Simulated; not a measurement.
YBi2ClO4: input, output and frames of a trajectory

These are results of DFT PBE+D3(BJ), scalar-relativistic, plane waves, PAW, not measurements. Cutoff 420 eV, shifted (0.5, 0.5, 0.5 steps) 2×2×2 k-points, Fermi–Dirac smearing of 0.069 eV. The mesh is coarse. Spin–orbit coupling is left out, which can shift energies with elements as heavy as these. No spin polarisation.

16 atoms, starting at 1.02 times the perfect crystal's volume (space group P4/mmm, the cell as given, not relaxed at this level); Nosé–Hoover thermostat at 800 K, fixed cell; 39 steps of 4 fs. The run is short and not equilibrated. The time step is on the long side.

Self-consistency was reached.

Command:
```bash
dft run input.yaml --threads 4 --pin off --max-ram 5120MiB --backend cpu --events-out ev --progress --plain --runs-dir out
```

Input:
```yaml
crystal:
  lattice:
    - [3.8747927959, -3.8747927959, 0.0]
    - [3.8747927959, 3.8747927959, 0.0]
    - [0.0, 0.0, 8.9438427744]
  atoms:
    - { symbol: "Y", position: [0.0, 0.0, 0.0] }
    - { symbol: "Y", position: [0.5, 0.5, 0.0] }
    - { symbol: Bi, position: [0.0, 0.5, 0.7193] }
    - { symbol: Bi, position: [0.5, 0.0, 0.7193] }
    - { symbol: Bi, position: [0.0, 0.5, 0.2807] }
    - { symbol: Bi, position: [0.5, 0.0, 0.2807] }
    - { symbol: Cl, position: [0.0, 0.0, 0.5] }
    - { symbol: Cl, position: [0.5, 0.5, 0.5] }
    - { symbol: O, position: [0.25, 0.25, 0.846] }
    - { symbol: O, position: [0.75, 0.75, 0.846] }
    - { symbol: O, position: [0.75, 0.25, 0.846] }
    - { symbol: O, position: [0.25, 0.75, 0.846] }
    - { symbol: O, position: [0.25, 0.25, 0.154] }
    - { symbol: O, position: [0.75, 0.75, 0.154] }
    - { symbol: O, position: [0.75, 0.25, 0.154] }
    - { symbol: O, position: [0.25, 0.75, 0.154] }
basis:
  ecutwfc: 420
kpoints:
  mp_grid: { grid: [2, 2, 2], shift: [0.5, 0.5, 0.5] }
hamiltonian:
  xc: pbe
  dispersion: d3bj
scf:
  occupations: { method: fermi_dirac, width: 0.0689 }
  lower_state_search: "off"
  convergence: { dr2_threshold: 1.0e-07 }
output:
  forces: true
  stress: true
md:
  timestep: 4.0
  n_steps: 39
  ensemble: nvt_nose_hoover
  temperature: 800.0
  initial_velocities: maxwell_boltzmann
  seed: 88324
```

Output (its end):
```
...
SCF converged after 8 iterations
Free energy (F): -63998.002570 eV
Harris-Foulkes:  -63998.002570 eV  (|F-HF|=2.74e-8)
Internal energy: -63998.002570 eV  (E = F + TS)
E sigma→0 (E₀):  -63998.002570 eV
Fermi energy:    10.189951 eV
--- Per-component energies (eV) ---
  E_band       = -550.908738
  E_kinetic    = 3543.649483
  E_local      = -11050.392842  (includes V_loc(G=0)·N_el)
  E_nonlocal   = 2797.722360
  E_hartree    = 3837.628259
  E_xc         = -1763.358628
  E_vxc        = -1981.127585  (∫ρ·V_xc dr)
  E_paw        = -50889.387490  (= ΣΔE_a)
  E_vpaw       = -1536.036803  (= ΣTr[D̂ρ^β])
  E_aug_tail   = 0.017750  (compensation charges beyond the density's cutoff)
  E_ewald      = -10469.708126
  E_disp       = -4.173336  (pairwise vdW)
  E_smearing   = -0.000000  (= −TS)
  E_closure    = -0.000000  (closes the sum)
  Σ components = -63998.002570   (vs F -63998.002570, Δ=0.00e0)
--- Forces (eV/Å), atoms counted from 1 ---
  atom   1  Y     -0.23383354     0.43618609     0.60345595
  atom   2  Y     -0.37802405    -1.09709767     1.28157318
  atom   3  Bi     0.06742211    -0.30200116    -0.34597475
  atom   4  Bi    -0.56285090    -0.09912727    -0.27176389
  atom   5  Bi    -0.37977048    -0.55842091    -0.97405832
  atom   6  Bi     0.96582240    -0.37957839    -1.20340710
  atom   7  Cl    -0.43483891    -0.50410414    -0.13491436
  atom   8  Cl     0.53280488    -0.01119320    -0.17222543
  atom   9  O      0.05784244    -0.55776406     0.23717228
  atom  10  O      1.29367301     0.69314126     0.31803574
  atom  11  O      0.29877161     0.04909301    -0.01699136
  atom  12  O     -0.68892451     1.88735003    -0.36236206
  atom  13  O     -0.21973910     0.36222828     0.21400656
  atom  14  O     -0.80331310     0.77673554    -0.31721699
  atom  15  O      0.38288430    -0.09108302     0.38277859
  atom  16  O      0.10203605    -0.60430495     0.76199123
  max |Σ_I F_I| component: 9.93e-5 eV/Å
--- Stress (GPa, compression-positive) ---
       -1.041359      -0.035764       0.378148
       -0.035764       1.120417      -1.468541
        0.378148      -1.468541      -1.295579
  P = ⅓ Tr σ = -0.4055 GPa (-4.055 kbar)
--- MD trajectory: 39 steps, t = 0.0 → 156.0 fs ---
  final state: T = 583.5 K   F+E_penalty+E_count = -63998.00257008 eV   E_kin = 1.131349 eV
  conserved energy: peak-to-peak 1.590e-2 eV (9.937e-4 eV/atom) over 156.0 fs
```

Frames along the run (Å, eV/Å; dE is the potential energy from the first frame):

```xyz
16
Lattice="3.875 -3.875 0.000 3.875 3.875 0.000 0.000 0.000 8.944" Properties=species:S:1:pos:R:3:forces:R:3 pbc="T T T" time_fs=0.00 dE_eV=0.0000 T_K=800
Y     0.000    0.000    0.000    0.000    0.000    0.000
Y     3.875    0.000    0.000    0.000    0.000    0.000
Bi    1.937    1.937    6.433    0.000    0.000    0.073
Bi    1.937   -1.937    6.433    0.000    0.000    0.073
Bi    1.937    1.937    2.511    0.000    0.000   -0.073
Bi    1.937   -1.937    2.511    0.000    0.000   -0.073
Cl    0.000    0.000    4.472    0.000    0.000    0.000
Cl    3.875    0.000    4.472    0.000    0.000    0.000
O     1.937    0.000    7.566    0.000    0.000   -0.090
O     5.812    0.000    7.566    0.000    0.000   -0.090
O     3.875   -1.937    7.566    0.000    0.000   -0.090
O     3.875    1.937    7.566    0.000    0.000   -0.090
O     1.937    0.000    1.377    0.000    0.000    0.090
O     5.812    0.000    1.377    0.000    0.000    0.090
O     3.875   -1.937    1.377    0.000    0.000    0.090
O     3.875    1.937    1.377    0.000    0.000    0.090
16
Lattice="3.875 -3.875 0.000 3.875 3.875 0.000 0.000 0.000 8.944" Properties=species:S:1:pos:R:3:forces:R:3 pbc="T T T" time_fs=12.00 dE_eV=0.4692 T_K=563
Y     0.009   -0.005    0.001   -0.293    0.153    0.029
Y     3.833    0.071   -0.031    0.308   -1.311    0.794
Bi    1.971    1.925    6.467   -0.587    0.037   -0.664
Bi    1.928   -1.939    6.449    0.552   -0.414   -0.438
Bi    1.923    1.949    2.526   -0.098   -0.128   -0.652
Bi    1.941   -1.927    2.502   -0.089   -0.140   -0.697
Cl   -0.035   -0.069    4.371    0.063    0.092    0.158
Cl    3.952    0.017    4.412   -0.157   -0.133   -0.011
O     1.911    0.007    7.513    0.113   -0.276    0.228
O     5.778   -0.118    7.569    0.288    0.351   -0.014
O     3.806   -2.016    7.580    0.136    0.474   -0.393
O     3.947    1.798    7.573   -0.394    1.106   -0.400
O     1.880    0.024    1.300    0.648    0.047    0.621
O     5.893   -0.096    1.345   -1.123    0.851    0.429
O     3.817   -1.962    1.349    0.226    0.413    0.399
O     3.863    2.002    1.324    0.408   -1.121    0.611
16
Lattice="3.875 -3.875 0.000 3.875 3.875 0.000 0.000 0.000 8.944" Properties=species:S:1:pos:R:3:forces:R:3 pbc="T T T" time_fs=24.00 dE_eV=0.9204 T_K=335
Y     0.014   -0.008    0.004   -0.540    0.277    0.343
Y     3.797    0.122   -0.051    0.550   -2.294    1.499
Bi    2.001    1.913    6.496   -0.985   -0.119   -1.703
Bi    1.923   -1.944    6.463    0.970   -0.585   -1.327
Bi    1.909    1.960    2.538   -0.119   -0.163   -0.725
Bi    1.944   -1.917    2.490   -0.199   -0.230   -0.488
Cl   -0.068   -0.134    4.276    0.132    0.213    0.313
Cl    4.024    0.029    4.352   -0.299   -0.217    0.083
O     1.894   -0.008    7.479    0.109   -0.211    0.603
O     5.767   -0.204    7.573    0.292    0.888    0.418
O     3.751   -2.057    7.563    0.431    0.488   -0.157
O     3.986    1.751    7.547   -0.723    1.508   -0.243
O     1.873    0.051    1.272    0.581    0.052    0.579
O     5.885   -0.123    1.347   -0.998    0.939    0.267
O     3.780   -1.955    1.352    0.499    0.317    0.124
O     3.883    1.979    1.318    0.298   -0.863    0.414
16
Lattice="3.875 -3.875 0.000 3.875 3.875 0.000 0.000 0.000 8.944" Properties=species:S:1:pos:R:3:forces:R:3 pbc="T T T" time_fs=36.00 dE_eV=0.9274 T_K=338
Y     0.011   -0.007    0.011   -0.607    0.346    0.671
Y     3.768    0.139   -0.047    0.944   -2.229    1.303
Bi    2.025    1.900    6.514   -1.405    0.097   -2.000
Bi    1.924   -1.952    6.467    0.971   -0.698   -1.763
Bi    1.893    1.971    2.545   -0.099    0.015   -0.600
Bi    1.945   -1.908    2.474   -0.148   -0.308    0.159
Cl   -0.096   -0.192    4.192    0.224    0.366    0.470
Cl    4.084    0.033    4.295   -0.438   -0.228    0.306
O     1.887   -0.039    7.495    0.121    0.219    0.573
O     5.780   -0.217    7.609    0.030    0.917    0.251
O     3.733   -2.058    7.534    0.785    0.251    0.297
O     3.965    1.825    7.506   -0.609    0.629    0.616
O     1.913    0.083    1.292   -0.137   -0.130    0.176
O     5.797   -0.074    1.371    0.087    0.309   -0.009
O     3.784   -1.922    1.364    0.572   -0.071   -0.329
O     3.926    1.888    1.346   -0.290    0.515   -0.122
16
Lattice="3.875 -3.875 0.000 3.875 3.875 0.000 0.000 0.000 8.944" Properties=species:S:1:pos:R:3:forces:R:3 pbc="T T T" time_fs=48.00 dE_eV=0.9886 T_K=322
Y    -0.002    0.000    0.029   -0.453    0.397    0.682
Y     3.754    0.122   -0.024    1.194   -1.662    0.883
Bi    2.040    1.887    6.520   -1.872    0.569   -1.512
Bi    1.931   -1.965    6.461    0.692   -0.657   -0.788
Bi    1.877    1.981    2.547    0.039    0.146   -0.527
Bi    1.946   -1.902    2.459    0.048   -0.205    0.520
Cl   -0.115   -0.235    4.126    0.342    0.531    0.639
Cl    4.128    0.028    4.249   -0.560   -0.155    0.569
O     1.890   -0.054    7.558    0.201    0.286   -0.019
O     5.795   -0.152    7.663   -0.316    0.584   -0.578
O     3.780   -2.035    7.526    0.496    0.194    0.124
O     3.897    1.956    7.512    0.422   -0.350    0.787
O     1.943    0.102    1.330   -0.551   -0.402   -0.037
O     5.713    0.003    1.396    0.993   -0.426   -0.112
O     3.835   -1.893    1.351    0.088   -0.279   -0.345
O     3.946    1.838    1.367   -0.762    1.428   -0.286
16
Lattice="3.875 -3.875 0.000 3.875 3.875 0.000 0.000 0.000 8.944" Properties=species:S:1:pos:R:3:forces:R:3 pbc="T T T" time_fs=60.00 dE_eV=0.8732 T_K=403
Y    -0.022    0.013    0.058   -0.176    0.319    0.438
Y     3.758    0.078    0.014    1.104   -0.698    0.556
Bi    2.043    1.878    6.516   -1.544    0.631   -0.711
Bi    1.943   -1.983    6.449    0.448   -0.310    0.378
Bi    1.861    1.993    2.547    0.384    0.011   -0.409
Bi    1.947   -1.896    2.447   -0.125   -0.007    0.568
Cl   -0.121   -0.260    4.083    0.422    0.644    0.779
Cl    4.151    0.017    4.224   -0.630   -0.049    0.671
O     1.911   -0.046    7.621    0.278    0.096   -0.613
O     5.784   -0.032    7.671   -0.327    0.365   -0.977
O     3.869   -1.994    7.527   -0.048    0.186   -0.275
O     3.857    2.062    7.582    0.621   -0.949    0.014
O     1.931    0.089    1.366   -0.280   -0.435   -0.087
O     5.707    0.049    1.411    0.900   -0.541   -0.261
O     3.894   -1.885    1.309   -0.475   -0.119   -0.010
O     3.903    1.901    1.366   -0.551    0.855   -0.062
16
Lattice="3.875 -3.875 0.000 3.875 3.875 0.000 0.000 0.000 8.944" Properties=species:S:1:pos:R:3:forces:R:3 pbc="T T T" time_fs=72.00 dE_eV=0.8296 T_K=457
Y    -0.046    0.031    0.094    0.187    0.130   -0.462
Y     3.780    0.022    0.062    0.702    0.468   -0.204
Bi    2.036    1.873    6.506   -0.550    0.397   -0.123
Bi    1.958   -2.003    6.438    0.141    0.733    0.339
Bi    1.846    2.005    2.544    0.747   -0.209   -0.170
Bi    1.947   -1.891    2.439   -0.556    0.007    0.723
Cl   -0.111   -0.259    4.069    0.385    0.650    0.795
Cl    4.150    0.003    4.225   -0.629    0.032    0.497
O     1.957   -0.028    7.636    0.194   -0.030   -0.611
O     5.748    0.119    7.601    0.129   -0.629   -0.120
O     3.959   -1.936    7.507   -0.399    0.049   -0.163
O     3.866    2.093    7.655   -0.039   -0.820   -0.781
O     1.895    0.039    1.396    0.256   -0.006   -0.210
O     5.775    0.053    1.405   -0.109   -0.071   -0.359
O     3.917   -1.887    1.265   -0.544    0.099    0.450
O     3.813    2.035    1.360    0.087   -0.799    0.399
16
Lattice="3.875 -3.875 0.000 3.875 3.875 0.000 0.000 0.000 8.944" Properties=species:S:1:pos:R:3:forces:R:3 pbc="T T T" time_fs=84.00 dE_eV=1.2901 T_K=257
Y    -0.067    0.052    0.124    0.735   -0.358   -1.581
Y     3.813   -0.030    0.109    0.193    1.452   -1.332
Bi    2.024    1.870    6.495    0.345    0.129   -0.220
Bi    1.975   -2.019    6.429   -0.083    2.417   -0.730
Bi    1.836    2.016    2.539    0.891   -0.349    0.237
Bi    1.943   -1.885    2.435   -0.886   -0.188    1.138
Cl   -0.086   -0.233    4.087    0.254    0.566    0.649
Cl    4.124   -0.010    4.244   -0.562    0.073    0.206
O     2.020   -0.013    7.601   -0.148   -0.221   -0.162
O     5.721    0.213    7.524    0.548   -2.314    1.416
O     4.018   -1.872    7.476   -0.736   -0.268    0.432
O     3.874    2.058    7.669   -0.303   -0.026   -0.653
O     1.877   -0.012    1.407    0.378    0.559   -0.397
O     5.836    0.050    1.368   -1.134    0.313   -0.088
O     3.896   -1.884    1.259   -0.205   -0.085    0.692
O     3.726    2.110    1.387    0.712   -1.700    0.393
16
Lattice="3.875 -3.875 0.000 3.875 3.875 0.000 0.000 0.000 8.944" Properties=species:S:1:pos:R:3:forces:R:3 pbc="T T T" time_fs=96.00 dE_eV=1.0932 T_K=381
Y    -0.078    0.068    0.132    0.800   -0.968   -1.769
Y     3.852   -0.061    0.137   -0.247    1.795   -1.973
Bi    2.014    1.868    6.482    0.500    0.205   -0.416
Bi    1.993   -2.021    6.416   -0.344    1.351    0.167
Bi    1.832    2.026    2.536    0.835   -0.462    0.619
Bi    1.933   -1.881    2.439   -1.111   -0.122    1.406
Cl   -0.049   -0.183    4.130    0.117    0.438    0.464
Cl    4.075   -0.021    4.274   -0.463    0.090    0.094
O     2.071   -0.017    7.548   -0.603   -0.397    0.094
O     5.741    0.133    7.549    0.759   -0.820    0.597
O     4.015   -1.832    7.479   -0.834   -0.841    0.686
O     3.861    2.014    7.628    0.238    0.311   -0.153
O     1.889   -0.020    1.386   -0.029    0.525   -0.261
O     5.809    0.070    1.324   -0.773    0.059    0.410
O     3.855   -1.889    1.309    0.158   -0.351    0.353
O     3.697    2.050    1.445    0.997   -0.814   -0.319
16
Lattice="3.875 -3.875 0.000 3.875 3.875 0.000 0.000 0.000 8.944" Properties=species:S:1:pos:R:3:forces:R:3 pbc="T T T" time_fs=108.00 dE_eV=0.8095 T_K=570
Y    -0.077    0.070    0.112    0.542   -1.045   -1.331
Y     3.887   -0.066    0.135   -0.854    1.275   -1.949
Bi    2.007    1.867    6.466    0.107    0.239   -0.088
Bi    2.009   -2.013    6.403   -0.471    0.258    0.970
Bi    1.833    2.032    2.537    0.899   -0.585    0.530
Bi    1.915   -1.876    2.452   -1.109    0.230    1.367
Cl   -0.006   -0.113    4.195    0.009    0.255    0.308
Cl    4.004   -0.029    4.309   -0.321    0.068    0.140
O     2.074   -0.052    7.499   -0.726   -0.042    0.079
O     5.823   -0.028    7.629    0.162    0.588   -0.506
O     3.944   -1.861    7.538   -0.188   -1.087    0.325
O     3.869    1.991    7.570    0.764   -0.109    0.109
O     1.899    0.015    1.343   -0.299    0.026    0.146
O     5.720    0.094    1.314    0.792   -0.483    0.820
O     3.825   -1.921    1.391    0.335   -0.130   -0.322
O     3.748    1.917    1.480    0.360    0.541   -0.598
16
Lattice="3.875 -3.875 0.000 3.875 3.875 0.000 0.000 0.000 8.944" Properties=species:S:1:pos:R:3:forces:R:3 pbc="T T T" time_fs=120.00 dE_eV=0.7367 T_K=652
Y    -0.068    0.056    0.070    0.658   -0.908   -0.484
Y     3.912   -0.052    0.103   -0.935    0.508   -1.358
Bi    2.001    1.868    6.449    0.100    0.031    0.333
Bi    2.022   -2.003    6.396   -0.487   -0.059    0.711
Bi    1.840    2.035    2.541    0.840   -0.739    0.220
Bi    1.889   -1.870    2.475   -0.568    0.432    1.078
Cl    0.040   -0.031    4.275   -0.072    0.027    0.217
Cl    3.918   -0.034    4.351   -0.119    0.053    0.195
O     2.018   -0.091    7.456   -0.199    0.590    0.205
O     5.918   -0.153    7.673   -1.040    0.512   -0.783
O     3.853   -1.980    7.628    0.497   -0.194   -0.218
O     3.939    1.957    7.517    0.394   -0.681    0.112
O     1.888    0.055    1.309    0.022   -0.332    0.359
O     5.690    0.078    1.370    1.272   -0.768    0.489
O     3.821   -1.965    1.450    0.167    0.325   -0.589
O     3.832    1.821    1.467   -0.531    1.202   -0.487
16
Lattice="3.875 -3.875 0.000 3.875 3.875 0.000 0.000 0.000 8.944" Properties=species:S:1:pos:R:3:forces:R:3 pbc="T T T" time_fs=132.00 dE_eV=0.7132 T_K=702
Y    -0.047    0.026    0.020    0.718   -1.177    0.659
Y     3.923   -0.028    0.049   -0.513   -0.082   -0.311
Bi    1.995    1.869    6.433    0.211   -0.279    0.129
Bi    2.033   -1.993    6.393   -0.149   -0.175    0.139
Bi    1.852    2.033    2.547    0.492   -1.123    0.208
Bi    1.859   -1.861    2.505    0.160    0.308    0.374
Cl    0.084    0.056    4.366   -0.162   -0.210    0.161
Cl    3.825   -0.037    4.403    0.128    0.056    0.170
O     1.943   -0.083    7.431    0.480    0.571    0.449
O     5.932   -0.239    7.654   -1.258    0.300   -0.321
O     3.797   -2.115    7.700    0.454    1.436   -1.037
O     4.041    1.866    7.473   -0.611   -0.595    0.312
O     1.878    0.069    1.304    0.387   -0.437    0.312
O     5.760    0.002    1.466    0.366    0.082   -0.560
O     3.831   -1.983    1.464   -0.178    0.554   -0.347
O     3.878    1.821    1.411   -0.523    0.771   -0.335
16
Lattice="3.875 -3.875 0.000 3.875 3.875 0.000 0.000 0.000 8.944" Properties=species:S:1:pos:R:3:forces:R:3 pbc="T T T" time_fs=144.00 dE_eV=0.8113 T_K=683
Y    -0.015   -0.022   -0.022    0.336   -0.739    0.960
Y     3.925   -0.005   -0.012   -0.396   -0.601    0.491
Bi    1.990    1.868    6.417    0.128   -0.538   -0.497
Bi    2.043   -1.983    6.391    0.073   -0.072   -0.194
Bi    1.869    2.024    2.555    0.008   -1.464    0.084
Bi    1.828   -1.850    2.539    0.623    0.032   -0.536
Cl    0.123    0.136    4.465   -0.293   -0.403    0.050
Cl    3.734   -0.039    4.461    0.366    0.025    0.013
O     1.903   -0.031    7.443    0.545   -0.191    0.539
O     5.846   -0.295    7.609   -0.030    0.661    0.488
O     3.778   -2.139    7.688    0.100    1.474   -1.028
O     4.095    1.726    7.455   -1.131    0.455    0.328
O     1.898    0.047    1.326    0.203   -0.197    0.220
O     5.867   -0.066    1.519   -0.387    1.312   -1.093
O     3.827   -1.956    1.447   -0.129    0.305    0.035
O     3.883    1.885    1.325   -0.017   -0.060    0.140
16
Lattice="3.875 -3.875 0.000 3.875 3.875 0.000 0.000 0.000 8.944" Properties=species:S:1:pos:R:3:forces:R:3 pbc="T T T" time_fs=156.00 dE_eV=1.0520 T_K=584
Y     0.022   -0.082   -0.050   -0.234    0.436    0.603
Y     3.921    0.008   -0.066   -0.378   -1.097    1.282
Bi    1.986    1.864    6.398    0.067   -0.302   -0.346
Bi    2.053   -1.974    6.388   -0.563   -0.099   -0.272
Bi    1.886    2.005    2.563   -0.380   -0.558   -0.974
Bi    1.802   -1.839    2.570    0.966   -0.380   -1.203
Cl    0.150    0.202    4.569   -0.435   -0.504   -0.135
Cl    3.656   -0.039    4.522    0.533   -0.011   -0.172
O     1.907    0.009    7.501    0.058   -0.558    0.237
O     5.756   -0.297    7.599    1.294    0.693    0.318
O     3.771   -2.044    7.592    0.299    0.049   -0.017
O     4.058    1.628    7.460   -0.689    1.887   -0.362
O     1.935    0.009    1.369   -0.220    0.362    0.214
O     5.944   -0.034    1.487   -0.803    0.777   -0.317
O     3.816   -1.903    1.434    0.383   -0.091    0.383
O     3.883    1.949    1.252    0.102   -0.604    0.762
```

Wall times with 16 atoms in the input: PBE+D3(BJ) single point, 4 s; PBE+D3(BJ) dynamics run, 1.9 min. They ran on 4 threads (processor not recorded). The times give a sense of scale, and aren't a controlled comparison. The program was a development build.
